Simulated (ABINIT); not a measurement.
Input of an ABINIT 10.8.3 (patched build) run:

run.abi

```
# Datasets: one volume each
ndtset 7
getwfk -1
scalecart1 3*0.9795861087
scalecart2 3*0.9864848297
scalecart3 3*0.9932883884
scalecart4 3*1.0000000000
scalecart5 3*1.0066227096
scalecart6 3*1.0131594038
scalecart7 3*1.0196128224

# Pseudopotentials
pp_dirpath "./"
pseudos "Cu.LDA_PW-JTH.xml"

# Structure
acell 2.556191014 2.556191014 2.556191014 Angstrom
rprim
     0.0000000000     0.7071067812     0.7071067812
     0.7071067812     0.0000000000     0.7071067812
     0.7071067812     0.7071067812     0.0000000000
ntypat 1
znucl 29
natom 1
typat 1
xred
     0.0000000000     0.0000000000     0.0000000000

# Plane-wave basis
ecut 20.0
pawecutdg 40.0

# k points
kptopt 1
ngkpt 13 13 13
nshiftk 1
shiftk 0.0 0.0 0.0

# Exchange and correlation
ixc 7

# Bands and occupations
nband 14
occopt 3
tsmear 0.05 eV

# SCF cycle
nstep 100
tolvrs 1.0e-9

# Output
iomode 3
prtwf 1
prtden 0
prteig 0
prtebands 0
enunit 2
```

Potentials or basis: JTH PAW LDA v2.0.

Run with:

```bash
$ abinit run.abi > log 2>&1
```

Question: What does it give for the equilibrium volume?

Answer: 10.89 Å³/atom (rough: see the caveat).

Question: Estimate the bulk modulus.

Answer: 191 GPa (rough).

Energy against volume, from the lowest point:
```tsv
volume (Å³/atom)	energy (meV/atom)
11.102	0.00
11.338	8.11
11.574	19.95
11.810	36.67
12.047	56.87
12.283	80.57
12.519	106.32
```

Caveat: the cutoff is too short for stress, so the log's stress isn't used; pressures at fixed basis lie under the slope of the energies; the minimum lies near or beyond the end of the volumes run.

Run time: the LDA equation of state behind this needed 58 s on one thread of Arm Neoverse V2. The host was shared, so the time is rough.
